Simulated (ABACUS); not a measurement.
# Ac (Fm-3m) in ABACUS: a series of runs

The runs below take Ac through equation of state, density of states, with PBE, revPBE+D3.

Program: ABACUS 3.10.1. These are calculated values, not measurements. Logs are shortened: lines on timing, memory, paths and dates and some standing lists are left out, and cuts for length are marked.

### Step 1. The structure

The structure is cubic, space group Fm-3m (No. 225). The conventional cell has a = 5.311 Å, b = 5.311 Å, c = 5.311 Å, α = 90.00°, β = 90.00°, γ = 90.00°. Ac (site symmetry m-3m) has 12 Ac at 3.76 Å as nearest neighbours.

### Step 2. Equation of state, PBE, 35.95 Å³/atom (volume scaled by 0.96)

File INPUT:

```
INPUT_PARAMETERS
suffix              Ac
calculation         scf
basis_type          lcao
pseudo_dir          ./
orbital_dir         ./
symmetry            1
dft_functional      pbe
ecutwfc             100
pseudo_rcut         10
nspin               1
nbands              15
ks_solver           genelpa
smearing_method     fd
smearing_sigma      0.00367493
scf_thr             1e-07
scf_nmax            100
mixing_type         broyden
mixing_beta         0.7
cal_force           1
cal_stress          1
out_mul             1
```

File STRU:

```
ATOMIC_SPECIES
Ac 227.0277 Ac.upf

NUMERICAL_ORBITAL
Ac_confined-atom_8au_2s1p2d.orb

LATTICE_CONSTANT
1.8897261246

LATTICE_VECTORS
0.0000000000 2.6196104654 2.6196104654
2.6196104654 0.0000000000 2.6196104654
2.6196104654 2.6196104654 0.0000000000

ATOMIC_POSITIONS
Direct

Ac
0.0
1
0.0000000000 0.0000000000 0.0000000000 1 1 1
```

File KPT:

```
K_POINTS
0
Gamma
9 9 9 0 0 0
```

Potentials or basis: PseudoDojo NC SR 0.4.1 PBE standard, unnamed-code NC actinides, SZ LCAO (the cutoffs set its grid).

The run is started by

```sh
OMP_NUM_THREADS=1 mpirun -np 4 abacus > log
```

running log:

```text
[... set-up lines left out ...]
 LCAO ALGORITHM --------------- ION=   1  ELEC=   1--------------------------------

 Density error is 0.00717256172455
----------------------------------------------------------
     Energy           Rydberg                 eV
----------------------------------------------------------
 E_KohnSham     -310.6176398454      -4226.1698012097
 E_Harris       -310.8977968218      -4229.9815324234
 E_Fermi        1.2650771383         17.2122574902
----------------------------------------------------------

 LCAO ALGORITHM --------------- ION=   1  ELEC=   2--------------------------------

 Density error is 0.00236235887673
----------------------------------------------------------
     Energy           Rydberg                 eV
----------------------------------------------------------
 E_KohnSham     -310.6176349999      -4226.1697352834
 E_Harris       -310.7066450099      -4227.3807785977
 E_Fermi        1.2643131170         17.2018624479
----------------------------------------------------------

 LCAO ALGORITHM --------------- ION=   1  ELEC=   3--------------------------------

 Density error is 0.000111816437412
----------------------------------------------------------
     Energy           Rydberg                 eV
----------------------------------------------------------
 E_KohnSham     -310.6176392555      -4226.1697931833
 E_Harris       -310.6180991897      -4226.1760509092
 E_Fermi        1.2639521767         17.1969516032
----------------------------------------------------------

 LCAO ALGORITHM --------------- ION=   1  ELEC=   4--------------------------------

 Density error is 5.72880600444e-06
----------------------------------------------------------
     Energy           Rydberg                 eV
----------------------------------------------------------
 E_KohnSham     -310.6176392564      -4226.1697931951
 E_Harris       -310.6177181917      -4226.1708671648
 E_Fermi        1.2639392407         17.1967755999
----------------------------------------------------------

 LCAO ALGORITHM --------------- ION=   1  ELEC=   5--------------------------------

 Density error is 2.91401931969e-07
----------------------------------------------------------
     Energy           Rydberg                 eV
----------------------------------------------------------
 E_KohnSham     -310.6176392564      -4226.1697931953
 E_Harris       -310.6176377395      -4226.1697725577
 E_Fermi        1.2639385606         17.1967663460
----------------------------------------------------------

 LCAO ALGORITHM --------------- ION=   1  ELEC=   6--------------------------------

 Density error is 6.59699849604e-08
----------------------------------------------------------
     Energy           Rydberg                 eV
----------------------------------------------------------
 E_KohnSham     -310.6176392564      -4226.1697931952
 E_KS(sigma->0) -310.6172134315      -4226.1639995501
 E_Harris       -310.6176374844      -4226.1697690866
 E_band         -40.2108869633       -547.0971843350
 E_one_elec     -140.2339875821      -1907.9812843777
 E_Hartree      67.5170540320        918.6166470096
 E_xc           -33.6793774697       -458.2314386812
 E_Ewald        -204.2204765868      -2778.5621298556
 E_entropy(-TS) -0.0008516498        -0.0115872904
 E_descf        0.0000000000         0.0000000000
 E_exx          0.0000000000         0.0000000000
 E_Fermi        1.2639385885         17.1967667254
----------------------------------------------------------

 charge density convergence is achieved
 final etot is -4226.1697932 eV
 EFERMI = 17.196766725 eV

 STATE ENERGY(eV) AND OCCUPATIONS    NSPIN == 1
 1/35 kpoint (Cartesian) = 0.0000 0.0000 0.0000 (1017 pws)
       1       -57.0463     0.00274348
       2       -57.0463     0.00274348
       3       -57.0463     0.00274348
       4       -57.0433     0.00274348
       5       -57.0433     0.00274348
       6       -18.1973     0.00274348
       7        3.08962     0.00274348
       8        3.08962     0.00274348
       9        3.08962     0.00274348
      10        12.5913     0.00274348
      11        18.6200    1.19192e-15
      12        18.6200    1.19192e-15
      13        18.6200    1.19192e-15
      14        22.0227    3.31865e-45
      15        22.0227    3.31865e-45

 2/35 kpoint (Cartesian) = 0.021208 0.021208 0.021208 (1011 pws)
       1       -57.0462      0.0219479
       2       -57.0462      0.0219479
       3       -57.0462      0.0219479
       4       -57.0433      0.0219479
       5       -57.0433      0.0219479
       6       -18.1701      0.0219479
       7        2.72048      0.0219479
       8        3.05057      0.0219479
       9        3.05057      0.0219479
      10        13.1203      0.0219479
      11        18.2781    8.90015e-12
      12        18.8347    1.30130e-16
      13        18.8347    1.30130e-16
      14        21.6878    2.15019e-41
      15        21.6878    2.15019e-41

 3/35 kpoint (Cartesian) = 0.042415 0.042415 0.042415 (1007 pws)
       1       -57.0461      0.0219479
       2       -57.0460      0.0219479
       3       -57.0460      0.0219479
       4       -57.0432      0.0219479
       5       -57.0432      0.0219479
       6       -18.1002      0.0219479
       7        1.91390      0.0219479
       8        2.95520      0.0219479
       9        2.95520      0.0219479
      10        14.1435      0.0219479
      11        18.0594    7.06389e-10
      12        19.0375    2.25231e-18
      13        19.0375    2.25231e-18
      14        21.6192    8.48614e-41
      15        21.6192    8.48614e-41

 4/35 kpoint (Cartesian) = 0.063623 0.063623 0.063623 (1008 pws)
       1       -57.0459      0.0219479
       2       -57.0458      0.0219479
       3       -57.0458      0.0219479
       4       -57.0431      0.0219479
       5       -57.0431      0.0219479
       6       -18.0190      0.0219479
       7        1.15115      0.0219479
       8        2.85339      0.0219479
       9        2.85339      0.0219479
      10        14.5373      0.0219479
      11        18.6687    3.59761e-15
      12        18.6687    3.59761e-15
      13        19.6321    1.54146e-23
      14        22.9598    1.92333e-52
      15        22.9598    1.92333e-52

 5/35 kpoint (Cartesian) = 0.084830 0.084830 0.084830 (1003 pws)
       1       -57.0458      0.0219479
       2       -57.0457      0.0219479
       3       -57.0457      0.0219479
       4       -57.0430      0.0219479
       5       -57.0430      0.0219479
       6       -17.9651      0.0219479
       7       0.752384      0.0219479
       8        2.79154      0.0219479
       9        2.79154      0.0219479
      10        14.4569      0.0219479
      11        18.3381    2.67800e-12
      12        18.3381    2.67800e-12
      13        24.6345    5.47412e-67
      14        24.6345    5.47412e-67
      15        25.2801    1.35030e-72

 6/35 kpoint (Cartesian) = 0.0000 0.0000 0.042415 (1006 pws)
       1       -57.0463      0.0164609
       2       -57.0461      0.0164609
       3       -57.0461      0.0164609
       4       -57.0433      0.0164609
       5       -57.0432      0.0164609
       6       -18.1610      0.0164609
       7        2.72567      0.0164609
       8        2.97411      0.0164609
       9        2.97411      0.0164609
      10        13.3080      0.0164609
      11        17.9079    1.09557e-08
      12        19.0715    8.56078e-19
      13        19.0715    8.56078e-19
      14        20.8469    3.24729e-34
      15        22.2758    1.25957e-46

[... levels at 29 further k points ...]

 correction force for each atom along direction 1 is 1.14132e-14
 correction force for each atom along direction 2 is -9.67704e-15
 correction force for each atom along direction 3 is -1.86682e-14
------------------------------------------------------------------------------------------
 TOTAL-FORCE (eV/Angstrom)
------------------------------------------------------------------------------------------
                       Ac1         0.0000000000         0.0000000000         0.0000000000
------------------------------------------------------------------------------------------

----------------------------------------------------------------
 TOTAL-STRESS (KBAR)
----------------------------------------------------------------
       127.1788394599        -0.0000000000         0.0000000000
         0.0000000000       127.1788394599        -0.0000000000
         0.0000000000        -0.0000000000       127.1788394599
----------------------------------------------------------------
 TOTAL-PRESSURE: 127.178839 KBAR

 --------------------------------------------
 !FINAL_ETOT_IS -4226.1697931952485305 eV
 --------------------------------------------
```

It took 1.2 s on 4 MPI ranks of Intel Xeon 6975P-C (Granite Rapids), shared host; peak memory 0.4 GiB.

These settings aren't checked as converged: the numbers below hold their error.

Results:

* Free energy: -4226.1698 eV
* Pressure: 12.7 GPa
* Band gap on the k mesh: none (metal or under the smearing width)

Caveat: the atomic orbitals were generated for these runs and aren't a published set; spin-orbit coupling is left out, which moves the levels of the heavy elements; the basis of atomic orbitals isn't converged, which shifts pressures, moduli and gaps.

### Step 3. Equation of state, PBE, 36.70 Å³/atom (volume scaled by 0.98)

INPUT is that of step 2.

File STRU:

```
ATOMIC_SPECIES
Ac 227.0277 Ac.upf

NUMERICAL_ORBITAL
Ac_confined-atom_8au_2s1p2d.orb

LATTICE_CONSTANT
1.8897261246

LATTICE_VECTORS
0.0000000000 2.6376773153 2.6376773153
2.6376773153 0.0000000000 2.6376773153
2.6376773153 2.6376773153 0.0000000000

ATOMIC_POSITIONS
Direct

Ac
0.0
1
0.0000000000 0.0000000000 0.0000000000 1 1 1
```

KPT is that of step 2.

Potentials or basis: PseudoDojo NC SR 0.4.1 PBE standard, unnamed-code NC actinides, SZ LCAO (the cutoffs set its grid).

The run is started by

```sh
OMP_NUM_THREADS=1 mpirun -np 4 abacus > log
```

Run time: 1.2 s. Hardware: 4 MPI ranks of Intel Xeon 6975P-C (Granite Rapids), shared host; peak memory 0.4 GiB.

These settings aren't checked as converged: the numbers below hold their error.

Results:

| Item | Value |
| --- | --- |
| Free energy | -4226.2252 eV |
| Pressure | 11.0 GPa |
| Band gap on the k mesh | none (metal or under the smearing width) |

Caveat: the atomic orbitals were generated for these runs and aren't a published set; spin-orbit coupling is left out, which moves the levels of the heavy elements; the basis of atomic orbitals isn't converged, which shifts pressures, moduli and gaps.

### Step 4. Equation of state, PBE, 37.45 Å³/atom

INPUT is that of step 3.

File STRU:

```
ATOMIC_SPECIES
Ac 227.0277 Ac.upf

NUMERICAL_ORBITAL
Ac_confined-atom_8au_2s1p2d.orb

LATTICE_CONSTANT
1.8897261246

LATTICE_VECTORS
0.0000000000 2.6555000000 2.6555000000
2.6555000000 0.0000000000 2.6555000000
2.6555000000 2.6555000000 0.0000000000

ATOMIC_POSITIONS
Direct

Ac
0.0
1
0.0000000000 0.0000000000 0.0000000000 1 1 1
```

KPT is that of step 3.

The run is started by

```sh
OMP_NUM_THREADS=1 mpirun -np 4 abacus > log
```

Run time: 1.2 s. Hardware: 4 MPI ranks of Intel Xeon 6975P-C (Granite Rapids), shared host; peak memory 0.4 GiB.

These settings aren't checked as converged: the numbers below hold their error.

Results:

| Item | Value |
| --- | --- |
| Free energy | -4226.2724 eV |
| Pressure | 9.3 GPa |
| Band gap on the k mesh | none (metal or under the smearing width) |

Caveat: the atomic orbitals were generated for these runs and aren't a published set; spin-orbit coupling is left out, which moves the levels of the heavy elements; the basis of atomic orbitals isn't converged, which shifts pressures, moduli and gaps.

### Step 5. Equation of state, PBE, 38.20 Å³/atom (volume scaled by 1.02)

INPUT is that of step 4.

File STRU:

```
ATOMIC_SPECIES
Ac 227.0277 Ac.upf

NUMERICAL_ORBITAL
Ac_confined-atom_8au_2s1p2d.orb

LATTICE_CONSTANT
1.8897261246

LATTICE_VECTORS
0.0000000000 2.6730866052 2.6730866052
2.6730866052 0.0000000000 2.6730866052
2.6730866052 2.6730866052 0.0000000000

ATOMIC_POSITIONS
Direct

Ac
0.0
1
0.0000000000 0.0000000000 0.0000000000 1 1 1
```

KPT is that of step 4.

The run is started by

```sh
OMP_NUM_THREADS=1 mpirun -np 4 abacus > log
```

It took 1.2 s on 4 MPI ranks of Intel Xeon 6975P-C (Granite Rapids), shared host; peak memory 0.4 GiB.

These settings aren't checked as converged: the numbers below hold their error.

What came out:

- Free energy: -4226.3124 eV
- Pressure: 7.8 GPa
- Band gap on the k mesh: none (metal or under the smearing width)

Caveat: the atomic orbitals were generated for these runs and aren't a published set; spin-orbit coupling is left out, which moves the levels of the heavy elements; the basis of atomic orbitals isn't converged, which shifts pressures, moduli and gaps.

### Step 6. Equation of state, PBE, 38.95 Å³/atom (volume scaled by 1.04)

INPUT is that of step 5.

File STRU:

```
ATOMIC_SPECIES
Ac 227.0277 Ac.upf

NUMERICAL_ORBITAL
Ac_confined-atom_8au_2s1p2d.orb

LATTICE_CONSTANT
1.8897261246

LATTICE_VECTORS
0.0000000000 2.6904447968 2.6904447968
2.6904447968 0.0000000000 2.6904447968
2.6904447968 2.6904447968 0.0000000000

ATOMIC_POSITIONS
Direct

Ac
0.0
1
0.0000000000 0.0000000000 0.0000000000 1 1 1
```

KPT is that of step 5.

Potentials or basis: PseudoDojo NC SR 0.4.1 PBE standard, unnamed-code NC actinides, SZ LCAO (the cutoffs set its grid).

The run is started by

```sh
OMP_NUM_THREADS=1 mpirun -np 4 abacus > log
```

It took 1.1 s on 4 MPI ranks of Intel Xeon 6975P-C (Granite Rapids), shared host; peak memory 0.4 GiB.

These settings aren't checked as converged: the numbers below hold their error.

What came out:

```yaml
Free_energy: -4226.3455 eV
Pressure: 6.4 GPa
Band_gap_on_the_k_mesh: none (metal or under the smearing width)
```

Caveat: the atomic orbitals were generated for these runs and aren't a published set; spin-orbit coupling is left out, which moves the levels of the heavy elements; the basis of atomic orbitals isn't converged, which shifts pressures, moduli and gaps.

### Step 7. Equation of state, PBE, 39.70 Å³/atom (volume scaled by 1.06)

INPUT is that of step 6.

File STRU:

```
ATOMIC_SPECIES
Ac 227.0277 Ac.upf

NUMERICAL_ORBITAL
Ac_confined-atom_8au_2s1p2d.orb

LATTICE_CONSTANT
1.8897261246

LATTICE_VECTORS
0.0000000000 2.7075818499 2.7075818499
2.7075818499 0.0000000000 2.7075818499
2.7075818499 2.7075818499 0.0000000000

ATOMIC_POSITIONS
Direct

Ac
0.0
1
0.0000000000 0.0000000000 0.0000000000 1 1 1
```

KPT is that of step 6.

The run is started by

```sh
OMP_NUM_THREADS=1 mpirun -np 4 abacus > log
```

Run time: 1.2 s. Hardware: 4 MPI ranks of Intel Xeon 6975P-C (Granite Rapids), shared host; peak memory 0.4 GiB.

The run converged, but some of its settings lie outside the range that counts as converged, so its numbers aren't taken as properties of the crystal.

Results:

```yaml
Free_energy: -4226.3723 eV
Pressure: 5.1 GPa
Band_gap_on_the_k_mesh: none (metal or under the smearing width)
```

Caveat: the atomic orbitals were generated for these runs and aren't a published set; spin-orbit coupling is left out, which moves the levels of the heavy elements; the basis of atomic orbitals isn't converged, which shifts pressures, moduli and gaps.

### Step 8. Equation of state, PBE

This step only gathers the single runs of the series.

The run converged, but some of its settings lie outside the range that counts as converged, so its numbers aren't taken as properties of the crystal.

Results:

```
Equilibrium volume : 43.34 Å³/atom (rough: see the caveat)
Bulk modulus       : 50 GPa (rough)
```

Caveat: the atomic orbitals were generated for these runs and aren't a published set; the minimum lies near or beyond the end of the volumes run; spin-orbit coupling is left out, which moves the levels of the heavy elements; the basis of atomic orbitals isn't converged, which shifts pressures, moduli and gaps.

(Continued in part 2 of 2.)
